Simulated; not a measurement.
PbF2 with Br replacing F: Gradients around a point defect

Defect: Br replacing F, neutral cell, 24 atoms; a supercell of PbF2 (space group Pnma) built from a structure deposited in the COD, with the ions relaxed around the defect (PBE).

```cif
data_Pb8BrF15
_symmetry_space_group_name_H-M 'Cm'
_symmetry_Int_Tables_number 8
_cell_length_a 12.8538
_cell_length_b 7.7820
_cell_length_c 9.9805
_cell_angle_alpha 90.000
_cell_angle_beta 130.087
_cell_angle_gamma 90.000
loop_
_atom_site_label
_atom_site_type_symbol
_atom_site_symmetry_multiplicity
_atom_site_Wyckoff_symbol
_atom_site_fract_x
_atom_site_fract_y
_atom_site_fract_z
Pb1 Pb 2 a 0.9547 0.0000 0.8990
Pb2 Pb 2 a 0.4207 0.0000 0.8577
Pb3 Pb 4 b 0.3089 0.2353 0.1036
Pb5 Pb 4 b 0.6899 0.7421 0.3974
Pb7 Pb 2 a 0.0389 0.0000 0.5986
Pb8 Pb 2 a 0.0626 0.5000 0.6162
F9 F 2 a 0.2602 0.0000 0.9125
F10 F 2 a 0.2797 0.5000 0.9434
F11 F 4 b 0.4763 0.7515 0.0599
F13 F 4 b 0.9166 0.7376 0.4384
F15 F 2 a 0.8310 0.0000 0.5726
F16 F 2 a 0.8441 0.5000 0.5625
Br Br 2 a 0.7018 0.0000 0.1874
F18 F 2 a 0.1914 0.0000 0.1605
F19 F 4 b 0.5614 0.2528 0.8364
F21 F 4 b 0.2235 0.2355 0.6675
F23 F 2 a 0.0281 0.0000 0.3385
F24 F 2 a 0.5338 0.0000 0.3446
```

One atom of each set is listed; the run and its k-mesh use a cell of 24 atoms with edges of 8.57, 9.98, 7.51 Å.

Level of theory: DFT, PBE, plane waves and PAW, scalar-relativistic, 420 eV cutoff, Γ-centred 3×3×3 k-points, Fermi–Dirac smearing 0.01 eV.

V_zz is the principal component of the electric field gradient with the largest magnitude, η = (V_xx − V_yy)/V_zz and C_Q = eQV_zz/h.

Moments used: Q(79Br) = 308.7 mb. A dash for C_Q marks nuclei without such a moment.

The last gradient column comes from a run on the pure host: its own cell of 12 atoms at the same lattice, PBE, 4×7×4 k-points, ions relaxed with PBE. Small differences can come from the two k-meshes. Its pressure is 3 GPa.

Problem. List the sites by distance from the defect with their parameters.

Solution. The run is not spin-polarised.

```json
{"site": "Br", "atoms alike": "1", "distance (Å)": "0.00", "V_zz (10²¹ V/m²)": "-5.91", "η": "0.07", "C_Q (MHz)": "-44.1", "V_zz (η) in the pure host": "F -0.94 (0.98)"}
{"site": "Pb3", "atoms alike": "2", "distance (Å)": "2.88", "V_zz (10²¹ V/m²)": "-12.81", "η": "0.17", "C_Q (MHz)": "–", "V_zz (η) in the pure host": "-3.96 (0.59)"}
{"site": "Pb2", "atoms alike": "1", "distance (Å)": "2.93", "V_zz (10²¹ V/m²)": "-10.93", "η": "0.80", "C_Q (MHz)": "–", "V_zz (η) in the pure host": "-3.96 (0.59)"}
{"site": "Pb5", "atoms alike": "2", "distance (Å)": "2.98", "V_zz (10²¹ V/m²)": "-13.16", "η": "0.43", "C_Q (MHz)": "–", "V_zz (η) in the pure host": "-3.96 (0.59)"}
{"site": "F11", "atoms alike": "2", "distance (Å)": "3.00", "V_zz (10²¹ V/m²)": "-2.53", "η": "0.63", "C_Q (MHz)": "–", "V_zz (η) in the pure host": "-1.87 (0.54)"}
{"site": "F13", "atoms alike": "2", "distance (Å)": "3.03", "V_zz (10²¹ V/m²)": "-1.86", "η": "0.21", "C_Q (MHz)": "–", "V_zz (η) in the pure host": "-1.87 (0.54)"}
{"site": "Pb8", "atoms alike": "1", "distance (Å)": "4.75", "V_zz (10²¹ V/m²)": "9.43", "η": "0.87", "C_Q (MHz)": "–", "V_zz (η) in the pure host": "-3.96 (0.59)"}
{"site": "F21", "atoms alike": "2", "distance (Å)": "5.05", "V_zz (10²¹ V/m²)": "-1.06", "η": "0.62", "C_Q (MHz)": "–", "V_zz (η) in the pure host": "-0.94 (0.98)"}
```

The nearest sites are listed, then the nearest (where missing) and the farthest of each element: 8 of 18 sites, with |V_zz| up to 5.54 on the others.

Against the pure host, among the host's own atoms, the gradient tensor moves most on Pb3 at 2.88 Å, by 14.47 along its most changed direction (V_zz from -3.96 to -12.81, now along another axis); on F21, the farthest listed (5.05 Å), it moves by 1.38. On Pb3, Pb5, Pb8 and F21 the largest value lies along another axis than in the host, so the two V_zz can't be compared directly.

The impurity has 5 Pb at 2.88–2.98 Å.

The defect repeats with the cell of 24 atoms, so it feels its images. F21 lies about as near to a second image as to the first, so V_zz and η there (zeros too) aren't those beside a lone defect. The relaxation keeps the site symmetry m of the start, so the impurity can move only within its mirror plane; a start off the site could end lower. Spin–orbit coupling is left out, which by the program's warning shifts gradients at and beside heavy atoms such as Pb by some per cent, and by up to a factor of two. The cell keeps the host's lattice, and with the defect in it the PBE pressure is 7 GPa. Where η is near 1 the sign of V_zz means little.

Of two timed runs behind this (inputs of 12 to 24 atoms), the shorter needed 2.9 min of wall time and the longer 6.9 min, on one thread of Arm Neoverse V1 or Arm Neoverse V2. Launch command: `dft run input.yaml --threads 1 --pin off --max-ram 3072MiB --backend cpu --events-out ev --progress --plain --runs-dir out`. The machines were shared, and the program was a development build.
